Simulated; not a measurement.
**CdTe: moving Te off its site**

CdTe, F-43m, a = 6.489 Å. The program: PBEsol, PAW, 420 eV, Γ-centred 4×4×4 mesh on 8 atoms, Gaussian smearing 0.05 eV; no spin polarisation.

```xyz
8
Lattice="6.4893 0.0000 0.0000 0.0000 -6.4893 0.0000 0.0000 0.0000 -6.4893" Properties=species:S:1:pos:R:3 pbc="T T T"
Cd    0.0000    0.0000    0.0000
Cd    3.2447   -3.2447    0.0000
Cd    3.2447    0.0000   -3.2447
Cd    0.0000   -3.2447   -3.2447
Te    4.8670   -4.8670   -4.8670
Te    1.6223   -1.6223   -4.8670
Te    1.6223   -4.8670   -1.6223
Te    4.8670   -1.6223   -1.6223
```

Atom 5 (Te) moves by x along the unit vector (0.000, 0.000, 1.000), with its periodic images; all else is held. y is the free energy of the cell over the start, F the force along the path summed over the moved atoms. Symmetry makes y even in x.

| x (Å) | y (meV) | F (eV/Å) |
| --- | --- | --- |
| -0.4500 | ? | ? |
| -0.2250 | 155.3 | 1.37 |
| 0.0000 | 0.0 | 0.00 |
| 0.0563 | 9.8 | -0.35 |
| 0.1125 | 39.0 | -0.69 |
| 0.1688 | 87.7 | -1.04 |
| 0.2813 | 241.9 | -1.70 |
| 0.3375 | 346.7 | -2.02 |
| 0.3938 | 469.4 | -2.33 |

Q: Fit y = c2 x² + c4 x⁴ to the energies of the other rows, give the force constant, and predict energy and force of the missing row.

A: Least squares on the rows shown. y = 3088.5 x² − 396.71 x⁴. The force constant is 2 c2 = 6.18 eV/Å² (for all images moving together, not for a lone atom). The force −dy/dx at the missing row is 2.64 eV/Å (computed 2.63). At x = -0.4500 the fit asked for gives 609.2 meV. The run gave 608.9 meV, so the fit is 0.3 meV too high, a small miss on the scale of the series.

Cost: 9 runs of about 1.5 core-minutes in all, on AMD EPYC 9R45 (Zen 5) (shared hosts).